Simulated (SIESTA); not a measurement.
Set up this calculation in SIESTA 5.4.2, as an ASE script.

| Quantity | Value |
| --- | --- |
| Task | band structure |
| Functional | BLYP |
| Potentials or basis | PseudoDojo 0.4 standard (PBE files) |
| Basis | DZP (energy shift 0.003 Ry; two zetas on semicore shells) |
| Grid cutoff | 800 Ry |
| Energy shift | 0.003 Ry |
| k mesh | 9 × 9 × 9 |
| Occupations | fermi-dirac, width 0.05 eV |
| Spin | no spin polarisation |

Crystal: BeSe.

```
CELL_PARAMETERS angstrom
0.00000 2.53500 2.53500
2.53500 0.00000 2.53500
2.53500 2.53500 0.00000
ATOMIC_POSITIONS crystal
Se 0.75000 0.75000 0.75000
Be 0.00000 0.00000 0.00000
```

These files were run (other wordings do the same):

run.py

```python
from ase import Atoms
from ase.calculators.siesta import Siesta
from ase.units import Ry, GPa

atoms = Atoms(
    ['Se', 'Be'],
    cell=[
        [0.0, 2.535, 2.535],
        [2.535, 0.0, 2.535],
        [2.535, 2.535, 0.0],
    ],
    scaled_positions=[
        [0.75, 0.75, 0.75],
        [0.0, 0.0, 0.0],
    ],
    pbc=True,
)

fdf = {
    'SCFMustConverge': False,
    'OccupationFunction': 'FD',
    'ElectronicTemperature': '0.05 eV',
    'MaxSCFIterations': '120',
    'SCF.Mixer.Method': 'Pulay',
    'SCF.Mixer.Weight': '0.25',
    'SCF.Mixer.History': '8',
    'SCF.DM.Tolerance': '5.0e-05',
    'SCF.H.Tolerance': '1.0e-03 eV',
    'WriteForces': 'true',
    'Charge.Mulliken': 'end',
    'BandLinesScale': 'ReciprocalLatticeVectors',
    'BandLines': ['  1    0.000000   0.000000   0.000000  \\Gamma', ' 12    0.500000   0.000000   0.500000  X', '  6    0.500000   0.250000   0.750000  W', '  4    0.375000   0.375000   0.750000  K', ' 13    0.000000   0.000000   0.000000  \\Gamma', ' 11    0.500000   0.500000   0.500000  L', '  8    0.625000   0.250000   0.625000  U', '  4    0.500000   0.250000   0.750000  W', '  9    0.500000   0.500000   0.500000  L', '  8    0.375000   0.375000   0.750000  K', '  1    0.625000   0.250000   0.625000  U', '  4    0.500000   0.000000   0.500000  X'],
    'PAO.PolarizationScheme': ['Be.2 non-perturbative'],
    'PAO.Basis': ['Se.1 4', 'n=4 0 2', '  5.139 0.000', 'n=4 1 2', '  6.708 0.000', 'n=3 2 2', '  2.662 0.000', 'n=4 2 1', '  6.708', 'Be.2 3', 'n=1 0 2', '  2.109 0.000', 'n=2 0 2', '  8.686 0.000', 'n=2 1 1', '  8.686'],
}
calc = Siesta(
    label="BeSe",
    command="siesta < PREFIX.fdf > PREFIX.out",
    pseudo_path="pseudos",
    pseudo_qualifier="",
    xc=('GGA', 'BLYP'),
    basis_set="DZP",
    mesh_cutoff=800 * Ry,
    energy_shift=0.003 * Ry,
    kpts=[9, 9, 9],
    spin="non-polarized",
    fdf_arguments=fdf,
)
atoms.calc = calc

print(f"energy = {atoms.get_potential_energy():.6f} eV")
free = atoms.get_potential_energy(force_consistent=True)
print(f"free energy = {free:.6f} eV")
print("forces (eV/A):")
print(atoms.get_forces(apply_constraint=False).round(6))
print("stress (GPa, Voigt order, tension positive):", (atoms.get_stress() / GPa).round(4))
```

Potentials or basis: PseudoDojo 0.4 standard (PBE files), DZP (energy shift 0.003 Ry; two zetas on semicore shells).

The run is started by

```bash
$ python run.py
```

Results of the run:

* Pressure: 7.2 GPa
* Band gap on the k mesh: 3.21 eV, indirect (least direct gap 5.34 eV)
* Band gap along the path: 3.15 eV, indirect (least direct gap 5.25 eV)

Caveat: short orbitals over semicore shells can move pressures by several GPa; the potentials were made for another functional, which shifts forces and pressure; the basis of atomic orbitals isn't converged, which shifts pressures, moduli and gaps.

Wall time 24 s on 1 thread of Arm Neoverse V2, with other jobs on the host, peak memory 0.24 GiB.
